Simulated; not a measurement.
# Varying the input for ScGe

The reference input for the program (plane-wave DFT with PAW):

```yaml
crystal:
  lattice:
    - [2.0048454203, -5.0508365081, 0.0]
    - [2.0048454203, 5.0508365081, 0.0]
    - [0.0, 0.0, 3.77495441]
  atoms:
    - { symbol: Sc, position: [0.86300927, 0.13699073, 0.75] }
    - { symbol: Sc, position: [0.13699073, 0.86300927, 0.25] }
    - { symbol: Ge, position: [0.58950717, 0.41049283, 0.75] }
    - { symbol: Ge, position: [0.41049283, 0.58950717, 0.25] }
basis:
  ecutwfc: 420
kpoints:
  mp_grid: { grid: [4, 4, 4] }
hamiltonian:
  xc: pbe
scf:
  occupations: { method: gaussian, width: 0.1 }
output:
  forces: true
  stress: true
  eigenvalues: true
```

Command:

```bash
dft run input.yaml --threads 1 --pin off --max-ram 1331MiB --backend cpu --events-out ev --progress --plain --runs-dir out
```

The run converges in 6 SCF iterations on 21 irreducible k-points: pressure 0.91 GPa, largest force 0.093 eV/Å, no gap.

Settings here are deliberately varied, not converged. Each trial's input is given as a difference from the reference's; energies are extrapolated to zero smearing where there is one, and pressure is positive in compression. Charged cells sit in a uniform background, and their pressures hang on that convention.

Question: Trial 1:

```diff
 basis:
+  ecutrho_ratio: 4
 hamiltonian:
-  xc: pbe
+  xc: lda
+  hubbard: { sites: [{ species: Sc, l: d, u: 3.4, j: 0.61 }] }
```

What does the program give?

Answer: The run converges in 9 SCF iterations on 21 irreducible k-points: pressure -2.33 GPa, largest force 0.160 eV/Å, no gap. It warns that the count of filled bands differs between k-points. Under a U the state reached may not be the lowest.

Question: Trial 2:

```diff
 basis:
-  ecutwfc: 420
+  ecutwfc: "16 Ha"
```

How does this run end?

Answer: The run converges in 7 SCF iterations on 21 irreducible k-points: energy 0.20 meV per atom below the reference, pressure 0.91 GPa, largest force 0.093 eV/Å, no gap.

Question: Trial 3:

```diff
 scf:
-  occupations: { method: gaussian, width: 0.1 }
+  occupations: { method: tetrahedron }
+  self_checks: high
+magnetization:
+  spin_polarized: true
+  initial_magnetization: 2.0
+  spin_locking: { lock_magnetization: hard }
```

How does this run end?

Answer: The run converges in 9 SCF iterations on 21 irreducible k-points: energy 170 meV per atom above the reference, pressure 2.57 GPa, largest force 0.400 eV/Å, no gap, cell moment 2.00 μB. It warns that the printed bands weren't solved further after the SCF; that the state wasn't tested for a lower one; that the SCF threshold is loose for the stress; that forces and stress under tetrahedra may miss the energy's slope.

Question: Trial 4:

```diff
+total_charge: 0.5
 basis:
+  ecutrho_ratio: 10
 scf:
-  occupations: { method: gaussian, width: 0.1 }
+  occupations: { method: cold }
+  lower_state_search: "off"
```

How does this run end?

Answer: The run converges in 8 SCF iterations on 21 irreducible k-points: pressure 7.10 GPa (with the neutralising background of the charged cell), largest force 0.241 eV/Å, no gap.

Question: Trial 5:

```diff
 crystal:
   atoms:
-    - { symbol: Sc, position: [0.86300927, 0.13699073, 0.75] }
-    - { symbol: Sc, position: [0.13699073, 0.86300927, 0.25] }
+    - { symbol: Sc, position: [0.86300927, 0.13699073, 0.75], spin: 2.0 }
+    - { symbol: Sc, position: [0.13699073, 0.86300927, 0.25], spin: 2.0 }
 basis:
-  ecutwfc: 420
+  ecutwfc: "38 Ry"
 kpoints:
-  mp_grid: { grid: [4, 4, 4] }
+  mp_grid: { kspacing: 0.69 }
 hamiltonian:
-  xc: pbe
+  xc: pw92
 scf:
+  lower_state_search: "off"
+  max_iter: 60
 output:
-  stress: true
+  stress: false
+  populations: true
+magnetization:
+  spin_polarized: true
+relax:
+  adjacent_minimum: "off"
+  f_tol: 0.04
+  max_steps: 30
```

What does the program give?

Answer: The relaxation ends after 3 steps and 25 SCF iterations, 0.70 meV per atom in free energy under its start, at 19.11 Å³/atom: largest force 0.035 eV/Å, no gap, cell moment 0.00 μB. It warns that the starting moments were lost.

Question: Trial 6 (volume scaled):

```diff
 crystal:
   lattice:
-    - [2.0048454203, -5.0508365081, 0.0]
-    - [2.0048454203, 5.0508365081, 0.0]
-    - [0.0, 0.0, 3.77495441]
+    - [1.9927434428, -5.0203478185, 0.0]
+    - [1.9927434428, 5.0203478185, 0.0]
+    - [0.0, 0.0, 3.7521674097]
 scf:
+  max_iter: 300
```

What happens?

Answer: The run converges in 7 SCF iterations on 21 irreducible k-points: energy 3.80 meV per atom above the reference, pressure 2.68 GPa, largest force 0.081 eV/Å, no gap.

Question: Trial 7 (one atom moved):

```diff
 crystal:
   atoms:
-    - { symbol: Sc, position: [0.13699073, 0.86300927, 0.25] }
+    - { symbol: Sc, position: [0.1320410548, 0.8679589452, 0.25] }
 scf:
+  mixing: { ndim: 20, preconditioner: local_kerker }
+  max_iter: 63
```

How does this run end?

Answer: The run converges in 6 SCF iterations on 21 irreducible k-points: energy 0.88 meV per atom above the reference, pressure 1.03 GPa, largest force 0.232 eV/Å, no gap.

Wall-clock times with 4 atoms in the input: PBE single point (6 runs), 2.2 to 5.9 s each; LDA+U single point, 4 s; LDA relaxation, 8.9 s. They ran on one thread (processor not recorded). The times give a sense of scale, and aren't a controlled comparison. The program was a development build.
